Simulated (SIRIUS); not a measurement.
Runs of SIRIUS 7.10.0 on TiSi. It takes space group Amm2 (No. 38, orthorhombic). Conventional cell: a = 3.799 Å, b = 3.613 Å, c = 4.279 Å, α = 90.00°, β = 90.00°, γ = 90.00°. Ti (site symmetry mm2) has 8 Si at 2.62 to 2.90 Å and 4 Ti at 2.80 Å as nearest neighbours. Si (site symmetry mm2) is surrounded by 8 Ti at 2.62 to 2.90 Å and 4 Si at 2.80 Å. The cell comes from a database or a generator and needn't be the stable form of this composition.

```csv
potentials or basis,cutoff (eV),radial cutoff for the potentials' integrals,gap on the mesh (eV),pressure (GPa),largest force (eV/Å)
PseudoDojo 0.5 PBE stringent (scalar relativistic),1152,6.5 bohr,none,-0.2,0.04
PseudoDojo 0.4.1 PBE standard (scalar relativistic),1152,6.5 bohr,none,-0.2,0.04
JTH 2.0 PBE (PAW),557,-,none,0.3,0.05
GBRV 1.5 PBE (ultrasoft),557,-,none,-0.2,0.04
PseudoDojo 0.4 PBE stringent (scalar relativistic),1152,6.5 bohr,none,-0.2,0.04
SSSP 1.3.0 PBE efficiency,828,-,none,(a),0.04
"in-house norm-conserving set, PBE (scalar relativistic)",1177,6.5 bohr,none,-0.2,0.04
```

Alike in all rows: task single point; level PBE; no spin polarisation; cell as given; k mesh 7 × 10 × 10; smearing fermi-dirac 0.05 eV.

**Question.** Fill in the values left out.

**Answer.** (a) -0.1.

A gap of «none» marks a metal or a gap under the smearing width.

Time and hardware: 7 timed runs behind this (PBE single point; inputs of 2 atoms) took 32 to 84 s of wall time each (median 80 s), on one thread of Arm Neoverse V2. The hosts were shared with other jobs.
